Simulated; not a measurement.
# SnS2 (Berndtite-2T) (P-3m1): equation of state

How stiff is SnS2 (Berndtite-2T) in PBE, and what volume does it want? The cell is scaled to several volumes.

Everything below comes from runs of the program. Logs are shortened: lines on timing, memory, paths and dates and some standing lists are left out, and cuts for length are marked.

### 1 The structure

Symmetry: P-3m1, No. 164, trigonal system. The conventional cell has a = 3.639 Å, b = 3.639 Å, c = 5.868 Å, α = 90.00°, β = 90.00°, γ = 120.00°. Sn (site symmetry -3m) has 6 S at 2.56 Å as nearest neighbours. S (site symmetry 3m) is surrounded by 3 Sn at 2.56 Å.

### 2 Single point, PBE, 21.09 Å³/atom (volume scaled by 0.94)

File input.yaml:

```yaml
crystal:
  lattice:
    - [3.5647138496, 0.0, 0.0]
    - [-1.7823569248, 3.087132751, 0.0]
    - [0.0, 0.0, 5.7482112859]
  atoms:
    - { symbol: Sn, position: [0.0, 0.0, 0.0] }
    - { symbol: S, position: [0.6666666667, 0.3333333333, 0.75] }
    - { symbol: S, position: [0.3333333333, 0.6666666667, 0.25] }
hamiltonian:
  xc: pbe
  pseudopotentials: { kind: paw }
kpoints:
  mp_grid: { grid: [8, 8, 5] }
scf:
  occupations: { method: fermi_dirac, width: 0.05 }
output:
  forces: true
  stress: true
  eigenvalues: true
  write_density: true
  write_potential: true
  elf: true
  volumetric_format: npy
```

Potentials or basis: built-in PAW.

Command:

```console
$ dft run input.yaml --threads 2 --pin off --max-ram 5120MiB --backend cpu --events-out ev --progress --plain --runs-dir out
```

The program printed:

```text
Warning: RAYON_NUM_THREADS=2 ignored (pool sized by the plan → 2); use --threads N
Engine: dft, aarch64-unknown-linux-gnu
Pseudopotentials: kind: paw
Pseudopotential: Sn, paw, valence charge 14, recommended cutoff 420 eV (normal), Sn.paw
Pseudopotential: S, paw, valence charge 6, recommended cutoff 420 eV (normal), S.paw
Functional definition: PBE
  parameter kappa = 0.804
  parameter beta = 0.06672455060314922
  exchange = pbe_x(kappa = kappa, mu = beta*pi^2/3)
  correlation = pbe_c(beta = beta)
Crystal: 3 atoms, lattice volume = 63.258 Å³
Basis set: ecut = 420 eV, 1237 PW (Γ), exchange–correlation on 48×48×80 points (8 copies of the dense FFT grid, shifted against one another)
Bands: 17, of which v1, the nominal top of the filled ones, is band 13 counted from 1 (12 counted from 0)
Symmetry: 12 space group operations
Space group: P-3m1 (ITA 164), of the structure as read, at distance tolerance 4.0e-5 Å
k-points: 40 of 320
Non-local potential: Sn, projectors of the file, l = 0: 2, l = 1: 2, l = 2: 2, l = 3: 2
Non-local potential: S, projectors of the file, l = 0: 2, l = 1: 2, l = 2: 2
PAW form: soft (Blöchl's): semilocal exchange-correlation on the pseudo side does not see the compensation charge
PAW one-centre angular grid: Sn, 590 points (default); XC on 64 Gauss nodes
PAW one-centre angular grid: S, 110 points (default); XC on 64 Gauss nodes
Initial density: superposition of atomic densities (neutral atoms: chi_scale 0, normalization atom), corrected by the library's trained network
Initial wavefunctions: pseudopotential atomic-orbital guess
Functional: x = pbe(κ = 0.804, μ = 0.2195149727645171), c = pbe(β = 0.06672455060314922)
SCF iter   1: F=—  HF=-7829.214459 eV  |F-HF|=—  |Δ(HF+E_count)|=         —  Δρ=1.25e-3  dr2=1.39e-3  ethr=1.77e-3  ⟨swp⟩=6.3  Hψ=4048  notcnv=0
preconditioner: auto → Resta (q_TF=auto, 2.353 Å⁻¹)  ε∞=3.1  [insulator: Δε(μ)=1.598 eV  Ē_g=16.439 eV  σ=0.050 eV  W_gap=1.00  n_scr=22 (ndim 8)  ℏωp=23.8 eV  f_vac=0.016  D(μ)=0.00/eV (n_scr^D=0)  ε∞_Penn≈3.1]
SCF iter   2: F=—  HF=-7829.213106 eV  |F-HF|=—  |Δ(HF+E_count)|=   1.35e-3  Δρ=6.78e-4  dr2=3.60e-4  ethr=5.35e-6  ⟨swp⟩=2.1  Hψ=1515  notcnv=0
SCF iter   3: F=—  HF=-7829.213242 eV  |F-HF|=—  |Δ(HF+E_count)|=   1.36e-4  Δρ=3.48e-4  dr2=4.56e-5  ethr=1.39e-6  ⟨swp⟩=2.0  Hψ=1200  notcnv=0
SCF iter   4: F=—  HF=-7829.213307 eV  |F-HF|=—  |Δ(HF+E_count)|=   6.49e-5  Δρ=1.45e-4  dr2=8.31e-6  ethr=1.75e-7  ⟨swp⟩=2.0  Hψ=955  notcnv=0
SCF iter   5: F=—  HF=-7829.213310 eV  |F-HF|=—  |Δ(HF+E_count)|=   2.45e-6  Δρ=5.07e-5  dr2=2.03e-6  ethr=3.20e-8  ⟨swp⟩=2.0  Hψ=1200  notcnv=0
SCF iter   6: F=—  HF=-7829.213309 eV  |F-HF|=—  |Δ(HF+E_count)|=   7.09e-7  Δρ=1.56e-5  dr2=1.54e-7  ethr=7.80e-9  ⟨swp⟩=2.0  Hψ=1185  notcnv=0
SCF iter   7: F=-7829.213309 eV  HF=-7829.213309 eV  |F-HF|=7.00e-10  |Δ(HF+E_count)|=   3.80e-9  Δρ=2.45e-6  dr2=3.95e-9  ethr=3.85e-10  ⟨swp⟩=9.2  Hψ=4525  notcnv=0
SCF 1 converged in 7 iterations: F = -7829.213309 eV  dr2 = 3.95e-9
SCF converged after 7 iterations
Free energy (F): -7829.213309 eV
Harris-Foulkes:  -7829.213309 eV  (|F-HF|=7.00e-10)
Internal energy: -7829.213309 eV  (E = F + TS)
E sigma→0 (E₀):  -7829.213309 eV
Entropy (-TS):   -0.000000 eV (-0.000 meV/atom)
Fermi energy:    8.309662 eV
--- Per-component energies (eV) ---
  E_band       = -97.561680
  E_kinetic    = 405.414784
  E_local      = -1533.927211  (includes V_loc(G=0)·N_el)
  E_nonlocal   = 27.534767
  E_hartree    = 825.313999
  E_xc         = -576.568938
  E_vxc        = -271.301375  (∫ρ·V_xc dr)
  E_paw        = -5343.987053  (= ΣΔE_a)
  E_vpaw       = -375.911059  (= ΣTr[D̂ρ^β])
  E_aug_tail   = 0.000003  (compensation charges beyond the density's cutoff)
  E_ewald      = -1632.993659
  E_smearing   = -0.000000  (= −TS)
  E_closure    = 0.000000  (closes the sum)
  Σ components = -7829.213309   (vs F -7829.213309, Δ=0.00e0)
--- Forces (eV/Å), atoms counted from 1 ---
  atom   1  Sn    -0.00000000     0.00000000     0.00000000
  atom   2  S     -0.00000000    -0.00000000    -0.93030496
  atom   3  S      0.00000000     0.00000000     0.93030496
  max |Σ_I F_I| component: 1.85e-17 eV/Å
--- Stress (GPa, compression-positive) ---
       11.134955      -0.000000       0.000000
       -0.000000      11.134955       0.000000
        0.000000       0.000000      10.126619
  P = ⅓ Tr σ = 10.7988 GPa (107.988 kbar)
--- Band table (eV; the first three rows and the last of 40) ---
  k-point 0: bands = ["-13.5194", "-13.5194", "-13.4587", "-13.4231", "-13.4231", "-6.8776", "-4.5330", "1.6478", "6.7853", "6.7853", "7.1015", "7.1015", "7.5123", "9.8993", "11.2078", "13.0731", "13.0731"]
  k-point 1: bands = ["-13.5194", "-13.5194", "-13.4586", "-13.4231", "-13.4231", "-6.8196", "-4.6794", "2.0180", "6.7435", "6.7451", "6.7451", "7.1620", "7.1620", "10.4081", "11.2536", "12.9665", "12.9665"]
  k-point 2: bands = ["-13.5194", "-13.5194", "-13.4584", "-13.4231", "-13.4231", "-6.7114", "-4.9199", "2.8042", "5.5678", "6.6978", "6.6978", "7.2426", "7.2426", "10.9628", "11.3303", "12.8049", "12.8049"]
  k-point 39: bands = ["-13.5787", "-13.5262", "-13.4419", "-13.4089", "-13.3875", "-4.2182", "-3.9094", "0.1201", "2.8673", "3.2462", "4.0436", "6.8236", "7.1025", "10.6273", "13.0377", "13.2589", "14.7557"]
```

It took 1.4 s on 2 threads of Arm Neoverse V2, shared host; peak memory 0.34 GiB.

Results:

| Quantity | Value |
| --- | --- |
| Free energy | -7829.2133 eV |
| Pressure | 10.8 GPa |
| Largest force | 0.930 eV/Å |
| Band gap on the k mesh | 1.60 eV, indirect (least direct gap 2.10 eV) |

Caveat: odd divisions of the mesh miss points on the zone boundary, where band edges often lie, so the gap on the mesh can be too wide; spin-orbit coupling is left out, which moves the levels of the heavy elements; this functional lacks dispersion, which binds the layers, so the pressure and a relaxed spacing across them are unreliable.

### 3 Single point, PBE, 21.53 Å³/atom (volume scaled by 0.96)

input.yaml, as its differences from that of step 2:

```diff
@@ -2,5 +2,5 @@
   lattice:
-    - [3.5647138496, 0.0, 0.0]
-    - [-1.7823569248, 3.087132751, 0.0]
-    - [0.0, 0.0, 5.7482112859]
+    - [3.5898182954, 0.0, 0.0]
+    - [-1.7949091477, 3.1088738388, 0.0]
+    - [0.0, 0.0, 5.7886929809]
   atoms:
```

Potentials or basis: built-in PAW.

Command:

```console
$ dft run input.yaml --threads 2 --pin off --max-ram 5120MiB --backend cpu --events-out ev --progress --plain --runs-dir out
```

It took 1.4 s on 2 threads of Arm Neoverse V2, shared host; peak memory 0.34 GiB.

Results (log left out):

* Free energy: -7829.2937 eV
* Pressure: 8.4 GPa
* Largest force: 0.684 eV/Å
* Band gap on the k mesh: 1.55 eV, indirect (least direct gap 2.05 eV)

Caveat: odd divisions of the mesh miss points on the zone boundary, where band edges often lie, so the gap on the mesh can be too wide; spin-orbit coupling is left out, which moves the levels of the heavy elements; this functional lacks dispersion, which binds the layers, so the pressure and a relaxed spacing across them are unreliable.

### 4 Single point, PBE, 21.98 Å³/atom (volume scaled by 0.98)

input.yaml, as its differences from that of step 3:

```diff
@@ -2,5 +2,5 @@
   lattice:
-    - [3.5898182954, 0.0, 0.0]
-    - [-1.7949091477, 3.1088738388, 0.0]
-    - [0.0, 0.0, 5.7886929809]
+    - [3.6145764453, 0.0, 0.0]
+    - [-1.8072882227, 3.1303150256, 0.0]
+    - [0.0, 0.0, 5.828616263]
   atoms:
@@ -20,5 +20 @@
   eigenvalues: true
-  write_density: true
-  write_potential: true
-  elf: true
-  volumetric_format: npy
```

Command:

```console
$ dft run input.yaml --threads 2 --pin off --max-ram 5120MiB --backend cpu --events-out ev --progress --plain --runs-dir out
```

Run time: 1.1 s. Hardware: 2 threads of Arm Neoverse V2, shared host; peak memory 0.34 GiB.

It converged, with:

| Quantity | Value |
| --- | --- |
| Free energy | -7829.3549 eV |
| Pressure | 6.2 GPa |
| Largest force | 0.457 eV/Å |
| Band gap on the k mesh | 1.51 eV, indirect (least direct gap 2.00 eV) |

Caveat: odd divisions of the mesh miss points on the zone boundary, where band edges often lie, so the gap on the mesh can be too wide; spin-orbit coupling is left out, which moves the levels of the heavy elements; this functional lacks dispersion, which binds the layers, so the pressure and a relaxed spacing across them are unreliable.

### 5 Single point, PBE, 22.43 Å³/atom

input.yaml, as its differences from that of step 4:

```diff
@@ -2,5 +2,5 @@
   lattice:
-    - [3.6145764453, 0.0, 0.0]
-    - [-1.8072882227, 3.1303150256, 0.0]
-    - [0.0, 0.0, 5.828616263]
+    - [3.639, 0.0, 0.0]
+    - [-1.8195, 3.1514664444, 0.0]
+    - [0.0, 0.0, 5.868]
   atoms:
```

Command:

```console
$ dft run input.yaml --threads 2 --pin off --max-ram 5120MiB --backend cpu --events-out ev --progress --plain --runs-dir out
```

Run time: 1.1 s. Hardware: 2 threads of Arm Neoverse V2, shared host; peak memory 0.34 GiB.

The run converged. Its results:

- Free energy: -7829.3990 eV
- Pressure: 4.3 GPa
- Largest force: 0.248 eV/Å
- Band gap on the k mesh: 1.46 eV, indirect (least direct gap 1.95 eV)

Caveat: odd divisions of the mesh miss points on the zone boundary, where band edges often lie, so the gap on the mesh can be too wide; spin-orbit coupling is left out, which moves the levels of the heavy elements; this functional lacks dispersion, which binds the layers, so the pressure and a relaxed spacing across them are unreliable.

### 6 Single point, PBE, 22.88 Å³/atom (volume scaled by 1.02)

input.yaml, as its differences from that of step 5:

```diff
@@ -2,5 +2,5 @@
   lattice:
-    - [3.639, 0.0, 0.0]
-    - [-1.8195, 3.1514664444, 0.0]
-    - [0.0, 0.0, 5.868]
+    - [3.6631000401, 0.0, 0.0]
+    - [-1.83155002, 3.1723376913, 0.0]
+    - [0.0, 0.0, 5.9068620597]
   atoms:
```

Potentials or basis: built-in PAW.

Command:

```console
$ dft run input.yaml --threads 2 --pin off --max-ram 5120MiB --backend cpu --events-out ev --progress --plain --runs-dir out
```

Wall time 2.1 s (2 threads of Arm Neoverse V2, shared host); peak memory 0.34 GiB.

Results (log left out):

* Free energy: -7829.4277 eV
* Pressure: 2.6 GPa
* Largest force: 0.057 eV/Å
* Band gap on the k mesh: 1.42 eV, indirect (least direct gap 1.85 eV)

Caveat: odd divisions of the mesh miss points on the zone boundary, where band edges often lie, so the gap on the mesh can be too wide; spin-orbit coupling is left out, which moves the levels of the heavy elements; this functional lacks dispersion, which binds the layers, so the pressure and a relaxed spacing across them are unreliable.

### 7 Single point, PBE, 23.33 Å³/atom (volume scaled by 1.04)

input.yaml, as its differences from that of step 6:

```diff
@@ -2,5 +2,5 @@
   lattice:
-    - [3.6631000401, 0.0, 0.0]
-    - [-1.83155002, 3.1723376913, 0.0]
-    - [0.0, 0.0, 5.9068620597]
+    - [3.6868870705, 0.0, 0.0]
+    - [-1.8434435353, 3.192937864, 0.0]
+    - [0.0, 0.0, 5.9452193816]
   atoms:
@@ -20 +20,5 @@
   eigenvalues: true
+  write_density: true
+  write_potential: true
+  elf: true
+  volumetric_format: npy
```

Command:

```console
$ dft run input.yaml --threads 2 --pin off --max-ram 5120MiB --backend cpu --events-out ev --progress --plain --runs-dir out
```

Wall time 1.7 s (2 threads of Arm Neoverse V2, shared host); peak memory 0.34 GiB.

It converged, with:

* Free energy: -7829.4425 eV
* Pressure: 1.0 GPa
* Largest force: 0.120 eV/Å
* Band gap on the k mesh: 1.37 eV, indirect (least direct gap 1.74 eV)

Caveat: odd divisions of the mesh miss points on the zone boundary, where band edges often lie, so the gap on the mesh can be too wide; spin-orbit coupling is left out, which moves the levels of the heavy elements; this functional lacks dispersion, which binds the layers, so the pressure and a relaxed spacing across them are unreliable.

### 8 Single point, PBE, 23.78 Å³/atom (volume scaled by 1.06)

input.yaml, as its differences from that of step 7:

```diff
@@ -2,5 +2,5 @@
   lattice:
-    - [3.6868870705, 0.0, 0.0]
-    - [-1.8434435353, 3.192937864, 0.0]
-    - [0.0, 0.0, 5.9452193816]
+    - [3.7103710608, 0.0, 0.0]
+    - [-1.8551855304, 3.2132755961, 0.0]
+    - [0.0, 0.0, 5.983088042]
   atoms:
```

Command:

```console
$ dft run input.yaml --threads 2 --pin off --max-ram 5120MiB --backend cpu --events-out ev --progress --plain --runs-dir out
```

It took 1.5 s on 2 threads of Arm Neoverse V2, shared host; peak memory 0.35 GiB.

The run converged. Its results:

| Property | Result |
| --- | --- |
| Free energy | -7829.4450 eV |
| Pressure | -0.4 GPa |
| Largest force | 0.282 eV/Å |
| Band gap on the k mesh | 1.33 eV, indirect (least direct gap 1.64 eV) |

Caveat: odd divisions of the mesh miss points on the zone boundary, where band edges often lie, so the gap on the mesh can be too wide; spin-orbit coupling is left out, which moves the levels of the heavy elements; this functional lacks dispersion, which binds the layers, so the pressure and a relaxed spacing across them are unreliable.

### 9 Equation of state, PBE

Potentials or basis: built-in PAW.

No new run: the results of the series are fitted here.

Results:

- Equilibrium volume: 23.65 Å³/atom
- Bulk modulus at fixed shape and positions: 72 GPa
- Pressure derivative of the bulk modulus: 4.7

Energy against volume, from the lowest point:
```tsv
volume (Å³/atom)	energy (meV/atom)
21.086	77.23
21.535	50.43
21.983	30.02
22.432	15.33
22.880	5.78
23.329	0.83
23.778	0.00
```

Caveat: the cell was scaled at fixed shape and fractional positions, which overstates the stiffness of a crystal with free parameters, most of all of layers and chains; this functional lacks dispersion, which binds the layers, so the pressure and a relaxed spacing across them are unreliable.
